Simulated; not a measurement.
Set up this calculation, as an ASE script.

```yaml
Task: ladder of functionals
Functional: BLYP
Dispersion: D3(BJ)+ATM
Potentials_or_basis: built-in PAW polarizable
Cutoff: 420 eV
Density_cutoff: 1680 eV
k_mesh: 8 × 8 × 8
Occupations: tetrahedron
Spin: no spin polarisation
Driver: chain
```

The structure of HgS lies in HgS.cif:

```cif
data_HgS
_cell_length_a 5.85170000
_cell_length_b 5.85170000
_cell_length_c 5.85170000
_cell_angle_alpha 90.00000000
_cell_angle_beta 90.00000000
_cell_angle_gamma 90.00000000
_space_group_name_H-M_alt 'F-43m'
_space_group_name_Hall 'F -4 2 3'
_space_group_IT_number 216
loop_
_space_group_symop_operation_xyz
'x,y,z'
'y,-x,-z'
'-x,-y,z'
'-y,x,-z'
'x,-y,-z'
'y,x,z'
'-x,y,-z'
'-y,-x,z'
'z,x,y'
'-z,y,-x'
'z,-x,-y'
'-z,-y,x'
'-z,x,-y'
'z,y,x'
'-z,-x,y'
'z,-y,-x'
'y,z,x'
'-x,-z,y'
'-y,z,-x'
'x,-z,-y'
'-y,-z,x'
'x,z,y'
'y,-z,-x'
'-x,z,-y'
'x,y+1/2,z+1/2'
'y,-x+1/2,-z+1/2'
'-x,-y+1/2,z+1/2'
'-y,x+1/2,-z+1/2'
'x,-y+1/2,-z+1/2'
'y,x+1/2,z+1/2'
'-x,y+1/2,-z+1/2'
'-y,-x+1/2,z+1/2'
'z,x+1/2,y+1/2'
'-z,y+1/2,-x+1/2'
'z,-x+1/2,-y+1/2'
'-z,-y+1/2,x+1/2'
'-z,x+1/2,-y+1/2'
'z,y+1/2,x+1/2'
'-z,-x+1/2,y+1/2'
'z,-y+1/2,-x+1/2'
'y,z+1/2,x+1/2'
'-x,-z+1/2,y+1/2'
'-y,z+1/2,-x+1/2'
'x,-z+1/2,-y+1/2'
'-y,-z+1/2,x+1/2'
'x,z+1/2,y+1/2'
'y,-z+1/2,-x+1/2'
'-x,z+1/2,-y+1/2'
'x+1/2,y,z+1/2'
'y+1/2,-x,-z+1/2'
'-x+1/2,-y,z+1/2'
'-y+1/2,x,-z+1/2'
'x+1/2,-y,-z+1/2'
'y+1/2,x,z+1/2'
'-x+1/2,y,-z+1/2'
'-y+1/2,-x,z+1/2'
'z+1/2,x,y+1/2'
'-z+1/2,y,-x+1/2'
'z+1/2,-x,-y+1/2'
'-z+1/2,-y,x+1/2'
'-z+1/2,x,-y+1/2'
'z+1/2,y,x+1/2'
'-z+1/2,-x,y+1/2'
'z+1/2,-y,-x+1/2'
'y+1/2,z,x+1/2'
'-x+1/2,-z,y+1/2'
'-y+1/2,z,-x+1/2'
'x+1/2,-z,-y+1/2'
'-y+1/2,-z,x+1/2'
'x+1/2,z,y+1/2'
'y+1/2,-z,-x+1/2'
'-x+1/2,z,-y+1/2'
'x+1/2,y+1/2,z'
'y+1/2,-x+1/2,-z'
'-x+1/2,-y+1/2,z'
'-y+1/2,x+1/2,-z'
'x+1/2,-y+1/2,-z'
'y+1/2,x+1/2,z'
'-x+1/2,y+1/2,-z'
'-y+1/2,-x+1/2,z'
'z+1/2,x+1/2,y'
'-z+1/2,y+1/2,-x'
'z+1/2,-x+1/2,-y'
'-z+1/2,-y+1/2,x'
'-z+1/2,x+1/2,-y'
'z+1/2,y+1/2,x'
'-z+1/2,-x+1/2,y'
'z+1/2,-y+1/2,-x'
'y+1/2,z+1/2,x'
'-x+1/2,-z+1/2,y'
'-y+1/2,z+1/2,-x'
'x+1/2,-z+1/2,-y'
'-y+1/2,-z+1/2,x'
'x+1/2,z+1/2,y'
'y+1/2,-z+1/2,-x'
'-x+1/2,z+1/2,-y'
loop_
_atom_site_label
_atom_site_type_symbol
_atom_site_symmetry_multiplicity
_atom_site_Wyckoff_symbol
_atom_site_fract_x
_atom_site_fract_y
_atom_site_fract_z
_atom_site_occupancy
Hg1 Hg 4 a 0.0000000000 0.0000000000 0.0000000000 1
S1 S 4 c 0.2500000000 0.2500000000 0.2500000000 1
```

Measurements of this composition are mostly on another form, of space group No. 152.

One way to write it, as run:

run.py

```python
import json

import ase.io
import numpy as np
import spglib

import dft as az

atoms = ase.io.read("HgS.cif")
cell, frac, numbers = spglib.find_primitive((atoms.cell[:], atoms.get_scaled_positions(), atoms.numbers), symprec=1e-5)
atoms = ase.Atoms(numbers, cell=cell, scaled_positions=frac, pbc=True)

calculation = (
    az.Crystal.from_ase(atoms)
    .calculation()
    .kpoints(8, 8, 8, shift=(0.5, 0.5, 0.5))
    .functional("blyp", dispersion="d3bjatm")
    .pseudopotentials(kind="paw", partial_waves="polarizable")
    .occupations(method="tetrahedron")
    .density()
    .potential()
    .output_files(volumetric_format="npy")
    .electron_localization_function()
    .xc_energy_on_converged_density(("lda", "pbe", "pbesol", "rpbe", "revpbe", "r2scan"))
    .forces()
    .stress()
)
outcome = calculation.run(threads=2, events_out="events.jsonl")

report = outcome.report
for line in open("events.jsonl"):
    event = json.loads(line)
    if event["event"] == "scf_iter":
        d = event["data"]
        print(f"SCF {d['iter']:3d}  HF = {d['harris_foulkes_ev']:.6f} eV  dr2 = {d['dr2_ev']:.2e} eV")
    elif event["event"] in ("relax_step", "md_step"):
        d = event["data"]
        print(f"{event['event']} {d['step']:3d}  E = {d['lagrangian_ev']:.6f} eV")
np.set_printoptions(precision=5, suppress=True, linewidth=110)
print("converged:", report["converged"], "after", report["n_iterations"], "iterations")
print(f"free energy {report['free_energy_ev']:.6f} eV, Fermi level {report['fermi_energy_ev']:.4f} eV")
for key in ("band_edges_ev", "magnetization_mub", "site_moments_mub", "site_moments_nc_mub", "forces_ev_ang",
                "stress_gpa", "kpoints_frac", "eigenvalues_ev"):
    if report.get(key) is not None:
        print(key, np.array(report[key]), sep="\n")
```

Potentials or basis: built-in PAW polarizable.

Launch:

```sh
$ python run.py
```

It gave:

```
Pressure               : 3.4 GPa
Band gap on the k mesh : 0.36 eV, direct
```

Caveat: the potentials were made for another functional, which shifts forces and pressure; spin-orbit coupling is left out, which moves the levels of the heavy elements; with tetrahedron occupations forces and stress needn't match the slope of the energy.

It took 3.4 s on 2 threads of Arm Neoverse V2 (shared host), peak memory 0.58 GiB.
